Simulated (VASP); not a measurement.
# GaN (P1) in VASP: further runs

Aim: see how the results for GaN move with the level of theory and the settings. Levels: r2SCAN, SCAN, r2SCAN+D3(BJ). Tasks: relaxation of cell and atoms, relaxation of the atoms.

All numbers are computed with VASP 6.6.1; they aren't measurements. Logs are shortened: lines on timing, memory, paths and dates and some standing lists are left out, and cuts for length are marked.

## (1) The cell of the first run

The typed cell holds 4 atoms: a = 3.045 Å, b = 3.147 Å, c = 4.116 Å, α = 90.35°, β = 78.88°, γ = 97.99°.

The cell comes from a database or a generator and needn't be the stable form of this composition.

## (2) Relaxation of cell and atoms, r2SCAN (cell sheared at random, sigma 0.1, atoms nudged by 0.01 Å)

INCAR reads:

```
ALGO     = Normal         # electronic algorithm
EDIFF    = 1E-6           # SCF threshold, eV
EDIFFG   = -0.01          # ionic threshold
ENCUT    = 600            # plane-wave cutoff, eV
IBRION   = 2              # ionic algorithm
ISIF     = 3              # what is computed and relaxed
ISMEAR   = 0              # smearing method
LASPH    = True           # aspherical terms in the spheres
LCHARG   = False          # write CHGCAR
LMIXTAU  = True         
LREAL    = False          # projectors in reciprocal space
LWAVE    = False          # write WAVECAR
METAGGA  = R2SCAN         # meta-GGA
NELM     = 80             # most SCF steps
NSW      = 40             # ionic steps
PREC     = Accurate       # precision mode
SIGMA    = 0.05           # smearing width, eV
```

KPOINTS reads:

```
k-points
0
Gamma
  7 7 5
```

POSCAR reads:

```
GaN
1.0
    0.2887041900     -2.2910067700     -1.9851557000
    0.0010264000      2.3726594400     -2.0668083800
    4.0957797100     -0.2876777900     -0.2897305900
Ga N
2 2
Direct
    0.4987608700      0.4991234700      0.4985103300
    0.0015957400      0.9982451200      0.0014273900
    0.5006509100      0.4976124800      0.9973276700
    0.9989924700      0.0050189300      0.5027346100
```

Potentials or basis: VASP PAW PBE potentials, release 64 (Ga_d, N).

The run is started by

```
$ cat potpaw_PBE.64/Ga_d/POTCAR potpaw_PBE.64/N/POTCAR > POTCAR
$ mpirun -np 1 vasp_std > vasp.out
```

OUTCAR:

```text
EDIFF = 1E-6
   EDIFFG = -0.01
   ENCUT = 600
   IBRION = 2
   ISIF = 3
   ISMEAR = 0
   LASPH = True
   LREAL = False
   METAGGA = R2SCAN
   NELM = 80
   NSW = 40
   PREC = Accurate

 ion  position               nearest neighbor table
   1  0.499  0.499  0.499-   4 2.02   4 2.05   3 2.05   3 2.06   4 2.33   4 2.35   2 2.68   2 2.69
                             2 2.90   2 2.91
   2  0.002  0.998  0.001-   3 2.03   3 2.04   4 2.05   4 2.06   3 2.33   3 2.34   1 2.68   1 2.69
                             1 2.90   1 2.91
   3  0.501  0.498  0.997-   2 2.03   2 2.04   1 2.05   1 2.06   2 2.33   2 2.34
   4  0.999  0.005  0.503-   1 2.02   1 2.05   2 2.05   2 2.06   1 2.33   1 2.35

  LATTYP: Found a triclinic cell.
 ALAT       =     3.0451445422
 B/A-ratio  =     1.3516862155
 C/A-ratio  =     1.0333233435
 COS(alpha) =     0.0061412548
 COS(beta)  =     0.1390689485
 COS(gamma) =     0.1928107252

  Lattice vectors:

 A1 = (   0.2887041900,  -2.2910067700,  -1.9851557000)
 A2 = (   4.0957797100,  -0.2876777900,  -0.2897305900)
 A3 = (  -0.0010264000,  -2.3726594400,   2.0668083800)

Analysis of symmetry for initial positions (statically):
=====================================================================
 Subroutine PRICEL returns:
 Original cell was already a primitive cell.

 Routine SETGRP: Setting up the symmetry group for a
 triclinic supercell.

 Subroutine GETGRP returns: Found  1 space group operations
 (whereof  1 operations were pure point group operations)
 out of a pool of  2 trial point group operations.

The static configuration has the point symmetry C_1 .

Analysis of symmetry for dynamics (positions and initial velocities):
=====================================================================
 Subroutine PRICEL returns:
 Original cell was already a primitive cell.

 Routine SETGRP: Setting up the symmetry group for a
 triclinic supercell.

 Subroutine GETGRP returns: Found  1 space group operations
 (whereof  1 operations were pure point group operations)
 out of a pool of  2 trial point group operations.

The dynamic configuration has the point symmetry C_1 .

 Subroutine INISYM returns: Found  1 space group operations
 (whereof  1 operations are pure point group operations),
 and found     1 'primitive' translations

----------------------------------------------------------------------------------------
[... 120 lines left out ...]
  Thomas-Fermi vector in A             =   2.700101
   LORBIT       =      0    0 simple, 1 ext, 2 COOP (PROOUT), +10 PAW based schemes
   METAGGA = R2SCAN    functional components
   LHFCALC =     F    Hartree Fock is set to
   AEXX    =    0.0000 exact exchange contribution
   IVDW    =     0    specifies the selected vdW correction
   LEPSILON=     F    determine dielectric tensor
   LRPA    =     F    only Hartree local field effects (RPA)
 conjugate gradient relaxation of ions
 non-spin polarized calculation
 Gauss-broadening in eV      SIGMA  =   0.05
  energy-cutoff  :      600.00
  volume of cell :       38.32
 maximum number of plane-waves:      1291
   NGX = 13   NGY = 13   NGZ = 17

--------------------------------------- Ionic step        1  -------------------------------------------

 number of electron      35.9999996 magnetization

 Free energy of the ion-electron system (eV)
  ---------------------------------------------------
  ext. energy  EPLUGINS =         0.00000000
  ---------------------------------------------------
  free energy    TOTEN  =       -40.65418973 eV

  energy without entropy =      -40.65363855  energy(sigma->0) =      -40.65391414

------------------------ aborting loop because EDIFF is reached ----------------------------------------

  FORCE on cell =-STRESS in cart. coord.  units (eV):
  Direction    XX          YY          ZZ          XY          YZ          ZX
  --------------------------------------------------------------------------------------
  -------------------------------------------------------------------------------------
  Total        3.1267466     -2.3204897      2.6139904      4.9708801      0.2618312      8.8715641
  in kB      130.7474003    -97.0331246    109.3060901    207.8613138     10.9486791    370.9715223
  external PRESSURE =      47.6734553 kB  Pullay stress =       0.0000000 kB
[... 95 lines left out ...]
  FREE ENERGIE OF THE ION-ELECTRON SYSTEM (eV)
  ---------------------------------------------------
  free  energy   TOTEN  =       -41.7232459680 eV

  energy  without entropy=      -41.7232459679  energy(sigma->0) =      -41.72324597

[... ionic steps 4 to 12 ...]

--------------------------------------- Ionic step       13  -------------------------------------------

 number of electron      36.0000003 magnetization

------------------------ aborting loop because EDIFF is reached ----------------------------------------
[... 71 lines left out ...]
--------------------------------------- Ionic step       15  -------------------------------------------

 number of electron      36.0000004 magnetization

 Free energy of the ion-electron system (eV)
  ---------------------------------------------------
  ext. energy  EPLUGINS =         0.00000000
  ---------------------------------------------------
  free energy    TOTEN  =       -41.95310015 eV

  energy without entropy =      -41.95310015  energy(sigma->0) =      -41.95310015

 E-fermi :   7.9417     XC(G=0): -14.1897

 val. band max:        7.6490402313   @ k =  -0.0000   0.2857   0.0000
 cond. band min:       8.8056409735   @ k =   0.0000   0.0000   0.0000
 fundamental gap:      1.1566007422
 Fermi energy:         7.9417362736

 k-point     1 :       0.0000    0.0000    0.0000
  band No.  band energies     occupation
      1     -10.3980      2.00000
      2      -8.7477      2.00000
      3      -6.8708      2.00000
      4      -6.6968      2.00000
      5      -6.6964      2.00000
      6      -6.6960      2.00000
[... 589 lines left out ...]
     21      17.0683      0.00000
     22      17.4875      0.00000

 [... further k-points ...]

------------------------ aborting loop because EDIFF is reached ----------------------------------------

  FORCE on cell =-STRESS in cart. coord.  units (eV):
  Direction    XX          YY          ZZ          XY          YZ          ZX
  --------------------------------------------------------------------------------------
  -------------------------------------------------------------------------------------
  Total       -0.0167864      0.0059325     -0.0204896     -0.0252216     -0.0147134      0.0038815
  in kB       -0.7141549      0.2523900     -0.8716996     -1.0730169     -0.6259619      0.1651330
  external PRESSURE =      -0.4444881 kB  Pullay stress =       0.0000000 kB
[... 19 lines left out ...]
  FREE ENERGIE OF THE ION-ELECTRON SYSTEM (eV)
  ---------------------------------------------------
  free  energy   TOTEN  =       -41.9531001528 eV

  energy  without entropy=      -41.9531001528  energy(sigma->0) =      -41.95310015

 reached required accuracy - stopping structural energy minimisation
```

OSZICAR:

```text
N       E                     dE             d eps       ncg     rms          rms(c)
DAV:   1     0.246309241653E+03    0.24631E+03   -0.20696E+04  6200   0.352E+03
DAV:   2    -0.164252796250E+02   -0.26273E+03   -0.25543E+03  5764   0.557E+02
[... 153 lines left out ...]
DAV:   2    -0.419531576494E+02   -0.99334E-04   -0.25886E-03  7004   0.612E-01    0.520E-02
DAV:   3    -0.419530964503E+02    0.61199E-04   -0.15968E-04  8446   0.188E-01    0.147E-02
DAV:   4    -0.419530950667E+02    0.13836E-05   -0.38346E-05  6990   0.709E-02    0.424E-03
DAV:   5    -0.419530975270E+02   -0.24603E-05   -0.70646E-06  5916   0.319E-02    0.259E-03
DAV:   6    -0.419530992998E+02   -0.17728E-05   -0.20121E-06  4674   0.163E-02    0.130E-03
DAV:   7    -0.419531001528E+02   -0.85302E-06   -0.39669E-07  3138   0.927E-03
  15 F= -.41953100E+02 E0= -.41953100E+02  d E =-.102722E-03
```

It took 25 min on 1 thread of Intel Xeon 6975P-C (Granite Rapids), shared host; peak memory 0.26 GiB.

What came out:

```yaml
Free_energy: -41.9531 eV
Relaxed_volume: 9.41 Å³/atom
Relaxed_cell: a = 2.987 Å, b = 2.988 Å, c = 4.220 Å, α = 89.97°, β = 89.99°, γ = 90.00°
Space_group_after_relaxing_to_0.05_Å: Fm-3m (No. 225)
Energy_gained_by_relaxing: 324.7 meV/atom
Ionic_steps: 15
Pressure_after_relaxing: 0.0 GPa
Largest_force_after_relaxing: 0.009 eV/Å
Band_gap_on_the_k_mesh: 1.16 eV
```

Forces on the atoms (eV/Å):
```
Ga   0.002  0.006  0.000
Ga  -0.003  0.009  0.001
N    0.002 -0.008 -0.002
N   -0.002 -0.007  0.000
```

Step by step:
```tsv
step	energy change (eV)	largest force (eV/Å)	pressure (GPa)	volume (Å³)
1	0.0000	0.2081	4.77	38.32
2	-1.0021	0.0993	-7.27	39.30
3	-1.0691	0.1277	-5.89	39.19
4	-1.2376	0.0428	2.81	37.40
5	-1.2413	0.0447	1.54	37.61
6	-1.2884	0.0380	-0.54	37.78
7	-1.2894	0.0414	-0.76	37.80
8	-1.2982	0.0441	0.45	37.59
9	-1.2982	0.0432	0.36	37.60
10	-1.2986	0.0309	-0.31	37.70
11	-1.2986	0.0336	-0.16	37.68
12	-1.2986	0.0324	-0.27	37.69
13	-1.2988	0.0222	0.13	37.64
14	-1.2988	0.0204	0.18	37.64
15	-1.2989	0.0091	-0.04	37.66
```

Final structure:
```xyz
4
Lattice="-0.0005 -2.1137 -2.1100 0.0058 2.1108 -2.1147 4.2202 -0.0052 0.0035" Properties=species:S:1:pos:R:3 pbc="T T T"
Ga    2.1126   -0.0051   -2.1107
Ga    0.0059    2.1094   -2.1150
N     4.2227   -0.0054   -2.1086
N     2.1097   -2.1151   -2.1081
```

Caveat: the PAW data sets were made with another functional, which shifts forces and pressure a little; an odd mesh through Γ misses points on the zone boundary, where band edges often lie.

## (3) Relaxation of cell and atoms, SCAN (cell sheared at random, sigma 0.1, atoms nudged by 0.01 Å)

INCAR reads:

```
ALGO     = Normal         # electronic algorithm
EDIFF    = 1E-6           # SCF threshold, eV
EDIFFG   = -0.02          # ionic threshold
ENCUT    = 600            # plane-wave cutoff, eV
IBRION   = 2              # ionic algorithm
ISIF     = 3              # what is computed and relaxed
ISMEAR   = 0              # smearing method
LASPH    = T              # aspherical terms in the spheres
LCHARG   = F              # write CHGCAR
LMIXTAU  = T            
LREAL    = F              # projectors in reciprocal space
LWAVE    = F              # write WAVECAR
METAGGA  = SCAN           # meta-GGA
NELM     = 60             # most SCF steps
NSW      = 60             # ionic steps
PREC     = Accurate       # precision mode
SIGMA    = 0.05           # smearing width, eV
```

KPOINTS is that of step 2.

POSCAR is that of step 2.

Potentials or basis: VASP PAW PBE potentials, release 64 (Ga_d, N).

The run is started by

```
$ cat potpaw_PBE.64/Ga_d/POTCAR potpaw_PBE.64/N/POTCAR > POTCAR
$ mpirun -np 1 vasp_std > vasp.out
```

It took 23 min on 1 thread of Intel Xeon 6975P-C (Granite Rapids), shared host; peak memory 0.26 GiB.

It converged, with:

| Quantity | Value |
| --- | --- |
| Free energy | -51.9202 eV |
| Relaxed volume | 9.36 Å³/atom |
| Relaxed cell | a = 2.980 Å, b = 2.982 Å, c = 4.211 Å, α = 90.00°, β = 90.05°, γ = 89.98° |
| Space group after relaxing (to 0.05 Å) | Fm-3m (No. 225) |
| Energy gained by relaxing | 323.0 meV/atom |
| Ionic steps | 13 |
| Pressure after relaxing | 0.0 GPa |
| Largest force after relaxing | 0.017 eV/Å |
| Band gap on the k mesh | 1.11 eV |

Forces on the atoms (eV/Å):
```
Ga  -0.006  0.007 -0.014
Ga  -0.002  0.011  0.000
N    0.007 -0.004  0.006
N    0.001 -0.013  0.009
```

Stress tensor (GPa, compression positive):
```
-0.01 -0.21 -0.26
-0.21  0.08 -0.07
-0.26 -0.07 -0.13
```

The path:
| step | energy change (eV) | largest force (eV/Å) | pressure (GPa) | volume (Å³) |
| --- | --- | --- | --- | --- |
| 1 | 0.0000 | 0.2104 | 3.59 | 38.32 |
| 2 | -1.0011 | 0.1104 | -6.13 | 38.91 |
| 3 | -1.0597 | 0.1403 | -5.29 | 38.89 |
| 4 | -1.2300 | 0.0635 | 2.48 | 37.26 |
| 5 | -1.2325 | 0.0662 | 1.53 | 37.42 |
| 6 | -1.2814 | 0.0440 | -0.82 | 37.59 |
| 7 | -1.2821 | 0.0561 | -1.02 | 37.61 |
| 8 | -1.2901 | 0.0933 | 0.81 | 37.33 |
| 9 | -1.2903 | 0.0901 | 0.60 | 37.36 |
| 10 | -1.2914 | 0.0770 | -0.54 | 37.50 |
| 11 | -1.2914 | 0.0779 | -0.40 | 37.50 |
| 12 | -1.2921 | 0.0254 | -0.11 | 37.44 |
| 13 | -1.2921 | 0.0168 | -0.02 | 37.42 |

Final structure:
```xyz
4
Lattice="-0.0021 -2.1087 -2.1056 0.0053 2.1065 -2.1110 4.2110 -0.0049 0.0057" Properties=species:S:1:pos:R:3 pbc="T T T"
Ga    2.1075   -0.0043   -2.1044
Ga    0.0055    2.1056   -2.1106
N     4.2121   -0.0056   -2.1033
N     2.1033   -2.1098   -2.1036
```

Levels at points of the mesh, in eV from the valence-band top:
| k point | band 14 | band 15 | band 16 | band 17 | band 18 | band 19 | band 20 | band 21 | band 22 |
| --- | --- | --- | --- | --- | --- | --- | --- | --- | --- |
| (0.00, 0.00, 0.00) | -3.13 | -3.11 | -0.50 | -0.49 | -0.48 | 1.11 | 2.81 | 8.50 | 13.11 |

Caveat: the PAW data sets were made with another functional, which shifts forces and pressure a little; an odd mesh through Γ misses points on the zone boundary, where band edges often lie.

## (4) Relaxation of cell and atoms, r2SCAN+D3(BJ) (cell sheared at random, sigma 0.1, atoms nudged by 0.01 Å)

INCAR reads:

```
SYSTEM = GaN
  ALGO = Normal
  EDIFF = 1E-6
  EDIFFG = -0.01
  ENCUT = 600
  IBRION = 2
  ISIF = 3
  ISMEAR = 0
  IVDW = 12
  LASPH = .True.
  LCHARG = .False.
  LMIXTAU = .True.
  LREAL = .False.
  LWAVE = .False.
  METAGGA = R2SCAN
  NELM = 60
  NSW = 40
  PREC = Accurate
  SIGMA = 0.05
  VDW_A1 = 0.49484001
  VDW_A2 = 5.73083694
  VDW_S6 = 1.0
  VDW_S8 = 0.78981345
```

KPOINTS reads:

```
k-points
0
Gamma
  7 7 5
  0 0 0
```

POSCAR is that of step 3.

The run is started by

```
$ cat potpaw_PBE.64/Ga_d/POTCAR potpaw_PBE.64/N/POTCAR > POTCAR
$ mpirun -np 1 vasp_std > vasp.out
```

It took 25 min on 1 thread of Intel Xeon 6975P-C (Granite Rapids), shared host; peak memory 0.27 GiB.

It converged, with:

```yaml
Free_energy: -42.5403 eV
Relaxed_volume: 9.32 Å³/atom
Relaxed_cell: a = 2.976 Å, b = 2.978 Å, c = 4.207 Å, α = 89.98°, β = 89.98°, γ = 90.00°
Space_group_after_relaxing_to_0.05_Å: Fm-3m (No. 225)
Energy_gained_by_relaxing: 328.2 meV/atom
Ionic_steps: 15
Pressure_after_relaxing: -0.1 GPa
Largest_force_after_relaxing: 0.006 eV/Å
Band_gap_on_the_k_mesh: 1.23 eV
Dispersion_energy_per_atom: -0.147 eV
```

Forces on the atoms (eV/Å):
```
Ga   0.001  0.003  0.000
Ga  -0.002  0.005  0.000
N    0.001 -0.004 -0.001
N   -0.001 -0.004  0.000
```

Stress tensor (GPa, compression positive):
```
-0.10 -0.04  0.05
-0.04 -0.01 -0.04
 0.05 -0.04 -0.13
```

The path:
```csv
step,energy change (eV),largest force (eV/Å),pressure (GPa),volume (Å³)
1,0.0000,0.2081,2.34,38.32
2,-1.0203,0.0986,-4.90,38.48
3,-1.0831,0.1284,-4.64,38.54
4,-1.2574,0.0395,2.18,37.09
5,-1.2599,0.0394,1.23,37.24
6,-1.3054,0.0446,-0.55,37.38
7,-1.3059,0.0466,-0.66,37.39
8,-1.3121,0.0442,0.44,37.21
9,-1.3122,0.0439,0.32,37.23
10,-1.3125,0.0302,-0.27,37.32
11,-1.3125,0.0315,-0.09,37.30
12,-1.3125,0.0308,-0.26,37.31
13,-1.3127,0.0189,0.13,37.27
14,-1.3127,0.0162,0.15,37.26
15,-1.3128,0.0056,-0.08,37.28
```

Final structure:
```yaml
crystal:
  lattice:
    - [0.00002, -2.10665, -2.10261]
    - [0.00555, 2.10354, -2.10790]
    - [4.20650, -0.00561, 0.00337]
  atoms:
    - { symbol: Ga, position: [0.50012, 0.49989, 0.49998] }
    - { symbol: Ga, position: [0.00019, 0.99983, 0.00002] }
    - { symbol: N, position: [0.49984, 0.50012, 0.99999] }
    - { symbol: N, position: [0.99986, 0.00016, 0.50001] }
```

Levels at points of the mesh, in eV from the valence-band top:
```csv
k point,band 15,band 16,band 17,band 18,band 19,band 20,band 21,band 22
"(0.00, 0.00, 0.00)",-3.12,-0.50,-0.49,-0.49,1.23,2.99,8.55,13.24
```

Caveat: the PAW data sets were made with another functional, which shifts forces and pressure a little; an odd mesh through Γ misses points on the zone boundary, where band edges often lie.

(Continued in part 2 of 2.)
